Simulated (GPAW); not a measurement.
C: relaxation of cell and atoms with PBEsol+D3

The system is C.

```
C
1.0
     2.12732   -1.22828    0.00000
     2.12732    1.22828    0.00000
    -1.37907    0.00000    3.50283
C
2
Direct
  0.16664 0.16664 0.99991
  0.83336 0.83336 0.00009
```

This is a stacking variant of graphite.

```yaml
Program: GPAW 26.7.0
Task: relaxation of cell and atoms
Functional: PBEsol
Dispersion: D3
Potentials_or_basis: PAW data sets generated in the run's folder for this functional
Cutoff: 800 eV
Basis: pw
k_mesh: 9 × 9 × 6
Occupations: fermi-dirac, width 0.05 eV
Spin: no spin polarisation
Maxiter: 150
Optimizer: BFGS
Fmax: 0.02 eV/Å
Max_steps: 60
Convergence: density=1e-05 forces=0.0001
```

```yaml
Relaxed_volume: 8.43 Å³/atom
Relaxed_cell: a = 2.459 Å, b = 2.459 Å, c = 3.508 Å, α = 110.10°, β = 110.10°, γ = 59.99°
Space_group_after_relaxing_to_0.05_Å: R-3m (No. 166)
Energy_gained_by_relaxing: 4.0 meV/atom
Ionic_steps: 8
Pressure_after_relaxing: 0.0 GPa
Largest_force_after_relaxing: 0.018 eV/Å
Band_gap_on_the_k_mesh: 0.80 eV, indirect (least direct gap 0.82 eV)
Dispersion_energy_per_atom: -0.078 eV
```

Forces on the atoms (eV/Å):
```
C    0.013  0.000  0.012
C   -0.013  0.000 -0.012
```

Stress tensor (GPa, compression positive):
```
-0.15  0.00 -0.07
 0.00 -0.04  0.00
-0.07  0.00  0.04
```

The path:
```csv
step,energy change (eV),largest force (eV/Å),pressure (GPa),volume (Å³)
1,0.0000,0.0161,0.11,18.31
2,-0.0004,0.0086,-0.32,18.31
3,-0.0014,0.0198,-1.91,18.28
4,-0.0020,0.0344,-2.60,18.21
5,-0.0041,0.0655,-4.17,17.82
6,-0.0056,0.0844,-4.35,17.30
7,-0.0071,0.0525,-2.51,16.94
8,-0.0080,0.0181,-0.05,16.86
```

Final structure:
```yaml
crystal:
  lattice:
    - [2.12965, -1.22925, -0.00364]
    - [2.12965, 1.22925, -0.00364]
    - [-1.38667, 0.00000, 3.22262]
  atoms:
    - { symbol: C, position: [0.16645, 0.16645, 0.99944] }
    - { symbol: C, position: [0.83355, 0.83355, 0.00056] }
```

Levels at points of the mesh, in eV from the valence-band top:
```
           k point  band 1  band 2  band 3  band 4  band 5  band 6  band 7
(0.00, 0.00, 0.00)  -19.34   -5.96   -2.56   -2.55    4.79    8.80    8.81
(0.00, 0.00, 0.50)  -18.92   -8.42   -2.59   -2.58    8.74    8.74   11.77
```

Wall time 3.3 min on 1 thread of Arm Neoverse V1, on a shared host, peak memory 0.26 GiB.

Caveat: the real-space grid changes only in steps as the cell moves; an odd mesh through Γ misses points on the zone boundary, where band edges often lie.
